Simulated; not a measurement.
# Band structure of Ga

```xyz
2
Lattice="2.7784 0.0000 0.0000 0.0000 3.2816 0.0000 -1.3434 0.0000 3.9903" Properties=species:S:1:pos:R:3 pbc="T T T"
Ga    2.0957    0.8204    0.9171
Ga   -0.6607    2.4612    3.0732
```

Atoms are numbered in the order listed.

The cell is the one relaxed in the Materials Project (mp-10021), not relaxed further here; entries there can be hypothetical.

Computed with an electronic-structure code, DFT, r2SCAN, all-electron LAPW, scalar-relativistic.

Settings: a Γ-centred 15×12×10 k mesh, Fermi–Dirac smearing of 0.05 eV, basis error target 1 meV/atom, no spin polarisation.

Points in fractions of the reciprocal vectors of this cell: Γ (0, 0, 0), Z (0, 0.5, 0), D (0, 0.5, 0.5), B (0, 0, 0.5), A (-0.5, 0, 0.5), E (-0.5, 0.5, 0.5), C2 (-0.5, 0.5, 0). The path joins them by straight lines in the order Γ–Z–D–B–Γ–A–E–Z–C2; legs that retrace an earlier one aren't tabulated. Energies are in eV from the Fermi level.

**Question.** Metal or insulator at this level of theory?

**Answer.** No gap opens: metallic or semimetallic.

**Question.** Tabulate bands 18 to 24, counted from the lowest band of the run, along the path.

**Answer.** 
```csv
k (1/Å),point,band 18,band 19,band 20,band 21,band 22,band 23,band 24
0.00,Γ,-15.20,-12.03,-2.35,-1.40,1.82,5.95,9.66
0.19,,-15.21,-11.88,-2.17,-1.64,0.85,7.54,9.79
0.38,,-15.26,-11.43,-2.90,-1.65,0.29,7.76,8.02
0.57,,-15.28,-10.67,-4.80,-0.80,0.69,5.57,6.04
0.77,,-15.27,-9.61,-6.64,0.34,1.51,3.64,4.30
0.96,Z,-15.26,-8.26,-8.26,1.70,1.70,2.91,2.91
1.11,,-15.27,-8.16,-8.16,0.31,0.31,4.47,4.47
1.27,,-15.28,-7.86,-7.86,-1.35,-1.35,6.67,6.67
1.43,,-15.31,-7.37,-7.37,-2.83,-2.83,9.01,9.01
1.59,,-15.33,-6.75,-6.75,-4.05,-4.05,11.33,11.33
1.74,D,-15.34,-6.35,-6.35,-4.65,-4.65,11.28,11.28
1.94,,-15.32,-7.50,-6.60,-4.10,-3.21,9.98,12.23
2.13,,-15.29,-8.55,-7.57,-2.25,-1.31,8.93,11.41
2.32,,-15.27,-9.32,-8.33,-0.06,0.88,8.16,10.39
2.51,,-15.26,-9.79,-8.79,2.34,3.29,7.68,8.44
2.70,B,-15.25,-9.94,-8.95,4.13,5.28,6.53,6.74
2.86,,-15.26,-10.48,-8.20,3.56,5.48,6.04,7.62
3.02,,-15.28,-11.14,-6.94,2.83,4.02,7.33,7.48
3.17,,-15.25,-11.63,-5.45,2.16,2.28,6.56,8.47
3.33,,-15.21,-11.93,-3.79,0.16,1.93,6.09,9.15
3.49,Γ,-15.20,-12.03,-2.35,-1.40,1.82,5.95,9.66
3.73,,-15.20,-11.79,-2.76,-0.58,2.07,6.12,7.03
3.97,,-15.21,-11.08,-3.06,0.91,2.82,3.36,5.57
4.21,,-15.23,-9.89,-3.04,-0.06,2.25,3.89,4.00
4.45,,-15.25,-8.22,-3.63,-2.01,0.94,5.49,5.59
4.69,A,-15.23,-6.50,-5.59,-1.82,0.09,6.55,7.19
4.88,,-15.22,-6.36,-5.43,-1.67,0.18,5.21,6.10
5.07,,-15.21,-5.95,-4.96,-1.23,0.40,3.15,4.11
5.27,,-15.21,-5.24,-4.20,-0.63,0.08,1.91,2.22
5.46,,-15.21,-4.25,-3.18,-1.40,-0.63,1.36,2.11
5.65,E,-15.22,-3.00,-3.00,-1.83,-1.83,1.96,1.96
5.89,,-15.25,-4.56,-4.56,0.03,0.03,1.82,1.82
6.13,,-15.29,-6.16,-6.16,0.99,0.99,3.38,3.38
6.37,,-15.29,-7.33,-7.33,1.02,1.02,5.09,5.09
6.61,,-15.27,-8.03,-8.03,1.33,1.33,3.69,3.69
6.85,Z,-15.26,-8.26,-8.26,1.70,1.70,2.91,2.91
7.09,,-15.27,-8.03,-8.03,1.38,1.38,3.63,3.63
7.33,,-15.29,-7.34,-7.34,1.13,1.13,4.95,4.95
7.57,,-15.29,-6.19,-6.19,1.13,1.13,3.30,3.30
7.80,,-15.25,-4.62,-4.62,-0.01,-0.01,2.00,2.00
8.04,C2,-15.22,-3.11,-3.11,-1.84,-1.84,2.20,2.20
```

Time and hardware: the run behind this (2 atoms in its input) needed 2.1 min of wall time on one thread (processor not recorded). The program was a development build.
